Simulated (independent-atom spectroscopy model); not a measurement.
## MgSnB₂O₆: X-ray fluorescence

Material: MgSnB₂O₆, density 4.532 g/cm³ (from a cell in the Crystallography Open Database). Calculated with the Sherman equation for a thick sample under monochromatic light: primary fluorescence only, ideal detector. Only a fixed set of main lines is modelled (Kα, Kβ; from Sc Lℓ, Lη, Lα, Lβ1-4,6,15, Lγ1-3; from Gd Mα and Mβ, which are rough), and Siegbahn partners within 80 eV are merged at their weighted mean. Lines under 1 keV or 0.3 % are left out.

Conditions: 8.048 keV photons, incidence 90°, take-off 30° from the surface.

```tsv
energy (keV)	assignment	relative intensity	depth (μm)
1.254	Mg Kα1,2	0.34	0.33
3.045	Sn Lℓ	2.8	2.4
3.272	Sn Lη	1.3	2.8
3.443	Sn Lα1,2	100.0	3.1
3.663	Sn Lβ1	57.3	3.5
3.734	Sn Lβ3,4	26.2	3.7
3.792	Sn Lβ6	0.93	3.8
3.905	Sn Lβ2,15	15.5	4.0
4.132	Sn Lγ1	4.2	2.2
4.376	Sn Lγ2,3	2.7	1.9
```

The depth is the 1/e sampling depth of each line in this geometry.

No peak is listed for B, O: its lines are not excited, lie outside the range or fall under the cut.
